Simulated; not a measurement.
# AlCl3 with Sc replacing Al — gradients around a point defect

Defect: Sc replacing Al, neutral cell, 32 atoms; a supercell of AlCl3 (space group C2/m) built from a structure deposited in the COD, with the ions relaxed around the defect (PBE).

```cif
data_ScAl7Cl24
_symmetry_space_group_name_H-M 'C2'
_symmetry_Int_Tables_number 5
_cell_length_a 11.8280
_cell_length_b 20.4680
_cell_length_c 7.0711
_cell_angle_alpha 90.000
_cell_angle_beta 124.338
_cell_angle_gamma 90.000
loop_
_atom_site_label
_atom_site_type_symbol
_atom_site_symmetry_multiplicity
_atom_site_Wyckoff_symbol
_atom_site_fract_x
_atom_site_fract_y
_atom_site_fract_z
Sc Sc 2 a 0.0000 0.9170 0.0000
Al2 Al 2 a 0.5000 0.9168 0.0000
Al3 Al 4 c 0.7501 0.6668 0.0002
Al5 Al 2 a 0.0000 0.5833 0.0000
Al6 Al 2 a 0.5000 0.5859 0.0000
Al7 Al 4 c 0.7539 0.3318 0.9998
Cl9 Cl 4 c 0.5124 0.6635 0.7730
Cl10 Cl 4 c 0.5121 0.1611 0.7722
Cl11 Cl 4 c 0.7485 0.9090 0.7615
Cl12 Cl 4 c 0.2626 0.9110 0.7728
Cl17 Cl 4 c 0.9836 0.8350 0.2377
Cl18 Cl 4 c 0.9910 0.3376 0.2265
Cl19 Cl 4 c 0.7377 0.5891 0.2268
Cl20 Cl 4 c 0.2377 0.5890 0.2273
Cl25 Cl 4 c 0.2559 0.7498 0.2287
Cl26 Cl 4 c 0.7524 0.7488 0.2295
Cl27 Cl 4 c 0.0061 0.5000 0.2296
Cl28 Cl 4 c 0.0088 0.0061 0.2418
```

One atom of each set is listed; the run and its k-mesh use a cell of 32 atoms with edges of 11.94, 11.94, 9.77 Å.

All values are calculated (DFT, PBE, plane waves and PAW, scalar-relativistic, 420 eV cutoff, Γ-centred 3×3×3 k-points, Fermi–Dirac smearing 0.01 eV), not measured.

C_Q = eQV_zz/h, which is 24.18 MHz for Q = 1 b and V_zz = 10²¹ V/m²; η = (V_xx − V_yy)/V_zz.

Moments used: Q(45Sc) = -220.0 mb; Q(35Cl) = -81.12 mb; Q(27Al) = 146.6 mb.

Problem. What gradients do the nuclei at and around the defect feel?

Solution. The run is not spin-polarised.

```csv
site,atoms alike,distance (Å),to the next image (Å),V_zz (10²¹ V/m²),η,C_Q (MHz)
Sc,1,0.00,7.07,0.19,0.38,-0.995
Cl17,2,2.46,5.54,-8.59,0.93,16.8
Cl11,2,2.46,7.32,-8.53,0.92,16.7
Cl28,2,2.46,5.72,-8.63,0.92,16.9
Al6,1,3.46,7.87,-0.16,0.85,-0.550
Al7,2,3.47,6.17,-0.17,0.43,-0.603
Cl19,2,4.22,7.93,-12.29,0.49,24.1
Cl12,2,4.23,4.51,-12.28,0.49,24.1
Cl25,2,4.24,7.91,-12.37,0.45,24.3
Cl9,2,5.32,7.23,-12.63,0.48,24.8
Cl26,2,5.33,5.67,-12.71,0.44,24.9
Cl18,2,5.33,5.63,-12.68,0.48,24.9
Cl27,2,5.51,5.55,-12.37,0.54,24.3
Al5,1,6.82,6.82,-0.040,0.96,-0.141
```

The nearest sites are listed, then the nearest (where missing) and the farthest of each element: 14 of 18 sites, with |V_zz| up to 12.32 on the others.

In the pure host the sites of Al and Cl aren't cubic and carry a gradient already, which isn't given here, so their values aren't the defect's effect alone.

The impurity has 6 Cl at 2.46 Å.

The defect repeats with the cell of 32 atoms, so it feels its images. Cl12, Cl26, Cl18, Cl27 and Al5 lie about as near to a second image as to the first, so V_zz and η there (zeros too) aren't those beside a lone defect. The relaxation keeps the site symmetry 2 of the start, so the impurity can move only along its axis; a start off the site could end lower. Where η is near 1 the sign of V_zz means little.

The relaxation (4 steps) took 4.9 min of wall time (4.9 min of CPU time) and 1.7 GiB at its peak, on 1 thread of Intel Xeon Platinum 8488C (Sapphire Rapids) (x86_64; 48 cores open to the job, memory cap 3.0 GiB, no GPU), a shared host with a load of 0.4 a core.
